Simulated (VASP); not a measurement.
ZnSe (Stilleite):

```
Se Zn
1.0
     4.00760    0.00000    0.00000
     2.00380    3.47068    0.00000
     2.00380    1.15689    3.27219
Se Zn
1 1
Direct
  0.75171 0.74474 0.75047
  0.00792 0.99425 0.00094
```

The cell isn't the ideal one: atoms moved at random, drawn with an rms of 0.02 Å.

| Property | Result |
| --- | --- |
| Program | VASP 6.6.1 |
| Task | relaxation of cell and atoms |
| Functional | LDA |
| Potentials or basis | VASP PAW LDA potentials, release 54 (Se, Zn) |
| Cutoff | 600 eV |
| k mesh | 8 × 8 × 8 |
| Occupations | fermi-dirac, width 0.05 eV |
| Spin | no spin polarisation |

At the start: pressure -3.0 GPa; volume 22.76 Å³/atom.

Question: How do energy, volume and symmetry change on relaxing?

Answer: Over 4 steps the energy falls by 11.6 meV/atom and the volume is 21.70 Å³/atom (-4.6 %); space group F-43m (No. 216, to 0.05 Å).

Step by step:
```csv
step,energy change (eV),largest force (eV/Å),pressure (GPa),volume (Å³)
1,0.0000,0.1321,-3.02,45.51
2,-0.0079,0.1112,-2.50,45.10
3,-0.0231,0.0074,0.21,43.26
4,-0.0232,0.0066,-0.02,43.40
```

Final structure:
```cif
data_structure
_symmetry_space_group_name_H-M 'P 1'
_symmetry_Int_Tables_number 1
_cell_length_a 3.9445
_cell_length_b 3.9388
_cell_length_c 3.9396
_cell_angle_alpha 60.089
_cell_angle_beta 60.140
_cell_angle_gamma 60.132
_cell_volume 43.40
loop_
_atom_site_label
_atom_site_type_symbol
_atom_site_fract_x
_atom_site_fract_y
_atom_site_fract_z
_atom_site_occupancy
Se1 Se 0.75424 0.74450 0.75061 1
Zn1 Zn 0.00538 0.99448 0.00080 1
```

Timing: the LDA cell relaxation behind this (2 atoms in its input) took 11 min of wall time on one MPI rank of Intel Xeon Platinum 8488C (Sapphire Rapids). The host was shared, so the time is rough.
